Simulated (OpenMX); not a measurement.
## MnAu in OpenMX: convergence with criterion

Crystal: MnAu.

```
CELL_PARAMETERS angstrom
3.20776 0.00000 0.00000
0.00000 3.20776 0.00000
0.00000 0.00000 3.20776
ATOMIC_POSITIONS crystal
Au 0.02075 0.01603 0.98406
Mn 0.53824 0.46739 0.47895
```

The cell comes from a database or a generator and needn't be the stable form of this composition.

The cell isn't the ideal one: atoms moved at random, drawn with an rms of 0.15 Å.

* Program: OpenMX 3.8.5
* Task: convergence study
* Functional: PBE
* Potentials or basis: OpenMX 2013 PBE set, Au7.0-s3p2d2, Mn6.0-s2p2d1, grid cutoff 400 Ry
* k mesh: 7 × 7 × 7
* Occupations: fermi-dirac, width 0.05 eV
* Spin: collinear spin, ferromagnetic start
* Starting moments: [0.0, 4.0] μB

These are the settings of the first run; the series varies criterion, with any setting tied to it.

Hardware: 1 thread of AMD EPYC 7R43 64-Core Processor (Zen 3), with other jobs on the host.

| criterion | energy less the tightest run, at zero smearing (meV/atom) | pressure (GPa) | SCF cycles | CPU time (s) | peak memory (GiB) |
| --- | --- | --- | --- | --- | --- |
| 1.0e-3 | 1.12 | 7.26 | 17 | 170 | 0.85 |
| 1.0e-4 | 0.00 | 7.21 | 20 | 180 | 0.85 |
| 1.0e-5 | 0.00 | 7.21 | 20 | 190 | 0.85 |
| 1.0e-6 | 0.00 | 7.21 | 24 | 210 | 0.85 |
| 1.0e-7 | 0.00 | 7.21 | 24 | 190 | 0.85 |
| 1.0e-8 | 0.00 | 7.21 | 24 | 190 | 0.85 |
| 1.0e-9 | 0.00 | 7.21 | 24 | 190 | 0.85 |
| 1.0e-10 | 0.00 | 7.21 | 30 | 210 | 0.85 |

Against the tightest run, the energy stays within 1 meV/atom from 1.0e-4 on; the pressure stays within 0.1 GPa from 1.0e-3 on. The tightest run that finished is the yardstick and may itself not be fully converged.

Caveat, for the tightest run too: the transition metal has a single d function, too few for pressures, volumes and moments; the basis of atomic orbitals isn't converged, which shifts pressures, moduli and gaps. Spin-orbit coupling is left out, which matters for the levels of Au.
